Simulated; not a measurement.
## MgTl: do energies and stresses tell the same story?

Theory: DFT PBE, scalar-relativistic, plane waves, PAW.

Plane waves to 420 eV, a k mesh through Γ of 12×12×12 on the computed 2-atom cell and Gaussian smearing (0.10 eV); no spin polarisation.

Relaxed cell: Pm-3m, a = 3.693 Å, b = 3.693 Å, c = 3.693 Å, α = 90.00°, β = 90.00°, γ = 90.00°, 2 atoms in the primitive cell. Whether it is the stable form of this composition wasn't checked.

Energies at zero smearing and pressures from the stress tensor, at volumes with shape and atoms relaxed:
| V (Å³/atom) | E − E(first) (meV/atom) | P (GPa) |
| --- | --- | --- |
| 22.170 | 0.00 | 5.81 |
| 22.926 | -23.00 | 3.95 |
| 23.681 | -37.87 | 2.40 |
| 24.437 | -46.01 | 1.11 |
| 25.193 | -48.57 | 0.02 |
| 25.949 | -46.43 | -0.89 |
| 26.705 | -40.31 | -1.66 |
| 27.712 | -27.07 | -2.49 |

Question: Check P = −dE/dV between neighbouring volumes, and get the bulk modulus from the pressures alone.

Answer: With 1 eV/Å³ = 160.2 GPa:
```json
{"middle V (Å³/atom)": "22.548", "−ΔE/ΔV (GPa)": "4.876", "mean P (GPa)": "4.881"}
{"middle V (Å³/atom)": "23.304", "−ΔE/ΔV (GPa)": "3.151", "mean P (GPa)": "3.179"}
{"middle V (Å³/atom)": "24.059", "−ΔE/ΔV (GPa)": "1.726", "mean P (GPa)": "1.757"}
{"middle V (Å³/atom)": "24.815", "−ΔE/ΔV (GPa)": "0.543", "mean P (GPa)": "0.567"}
{"middle V (Å³/atom)": "25.571", "−ΔE/ΔV (GPa)": "-0.454", "mean P (GPa)": "-0.434"}
{"middle V (Å³/atom)": "26.327", "−ΔE/ΔV (GPa)": "-1.297", "mean P (GPa)": "-1.276"}
{"middle V (Å³/atom)": "27.208", "−ΔE/ΔV (GPa)": "-2.105", "mean P (GPa)": "-2.076"}
```

The two differ by 0.03 GPa at most. The mean of two end pressures misses the average over a step by about ΔV² P″/12, up to 0.03 GPa here; with that taken off 0.02 GPa remains. Around V = 25.193 Å³/atom, the two neighbours give B = −V ΔP/ΔV = 25.193 × 2.00 / 1.512 = 33.4 GPa, against B0 = 33.2 GPa from the Birch–Murnaghan fit of the energies.

Spin–orbit coupling is left out, which can shift energies with elements as heavy as these.

Wall-clock times with 2 atoms in the input, where recorded: PBE single point (8 runs), 3 to 23 s each; PBE cell relaxation, 17 s. They ran on one thread of Arm Neoverse V1. Launch command: `dft run input.yaml --threads 1 --pin off --max-ram 2560MiB --backend cpu --events-out ev --progress --plain --runs-dir out`. This isn't a like-for-like benchmark. The hosts were shared, so the times are rough. The program was a development build.
